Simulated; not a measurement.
## NaInGe2O6: field gradients at two levels of theory

Cell: a refined structure from the COD, its atoms then relaxed with PBE in this cell.

Space group C2/c (No. 15); a = 10.2215, b = 9.1814, c = 5.5931 Å, β = 107.13°.

```csv
site,Wyckoff,site symmetry,x,y,z
Na,4e,2,0.5000,0.8055,0.7500
In,4e,2,0.5000,0.3978,0.7500
Ge,8f,1,0.2924,0.0911,0.7454
O9,8f,1,0.3568,0.2623,0.8445
O13,8f,1,0.1119,0.0840,0.6447
O17,8f,1,0.3634,0.0283,0.5071
```

One atom of each set is listed; the run and its k-mesh use a cell of 20 atoms with edges of 6.87, 6.87, 5.59 Å.

First run. Computed with an electronic-structure code: DFT, PBE, plane waves and PAW, scalar-relativistic, 420 eV cutoff, Γ-centred 4×4×4 k-points, Fermi–Dirac smearing 0.02 eV.

```csv
site,V_zz (10²¹ V/m²),η
Na,1.05,0.73
In,-2.75,0.06
Ge,-7.11,0.30
O9,10.92,0.39
O13,8.98,0.74
O17,11.60,0.57
```

Second run. The same atoms and settings, except that spin–orbit coupling is included (fully relativistic PAW files).

Q: Given the first result, estimate the second.

A: 

| site | V_zz | η | change of V_zz |
| --- | --- | --- | --- |
| Na | 1.05 | 0.73 | 0.00 |
| In | -2.73 | 0.06 | +0.02 |
| Ge | -7.10 | 0.30 | +0.01 |
| O9 | 10.93 | 0.39 | +0.01 |
| O13 | 8.99 | 0.74 | +0.01 |
| O17 | 11.61 | 0.57 | +0.01 |

No V_zz moves by more than 0.03. In per cent, |V_zz| changes by 0 on Na, -1 on In, 0 on Ge, 0 on O (all sites that start above 0.5).

At this cell the principal stresses reach 5 GPa in size with PBE, which can matter for small gradients.

Of two timed runs behind this (inputs of 20 atoms), the shorter took 6.1 min of wall time and the longer 12 min, on one thread of Arm Neoverse V2. Launch command: `dft run input.yaml --threads 1 --pin off --max-ram 3072MiB --backend cpu --events-out ev --progress --plain --runs-dir out`. The hosts were shared, and the program was a development build.
